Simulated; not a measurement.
The calculation used an electronic-structure code, DFT LDA, scalar-relativistic, plane waves, PAW. Cutoff 420 eV, Γ-centred k meshes of 512 to 2744 points, fixed occupations in insulators, in metals Fermi–Dirac smearing of 0.15 eV (Gaussian, 0.2 eV, where magnetic), spin where moments survive. Values of metals depend on mesh and smearing. Each crystal stands at its own equilibrium volume, in the symmetry named.

Q: Order these crystals by the shear modulus (Hill), lowest first.
A. MnSe (Fm-3m, 2 atoms in the cell, 16.7 Å³/atom, Mn next to 6 Se)
B. InRh (Pm-3m, 2 atoms in the cell, 15.8 Å³/atom, In next to 8 Rh)
C. Ti3AlC (Pm-3m, 5 atoms in the cell, 13.9 Å³/atom, C next to 6 Ti)
D. BePd (Pm-3m, 2 atoms in the cell, 10.7 Å³/atom, Be next to 8 Pd)

A: B (39 GPa), A (43 GPa), D (69 GPa), C (102 GPa).

Cost: 4 runs of about 8.1 core-minutes in all, on Intel Xeon Processor @ 2.50GHz (Skylake/Cascade Lake), Arm Neoverse V1, Arm Neoverse V2 (shared hosts).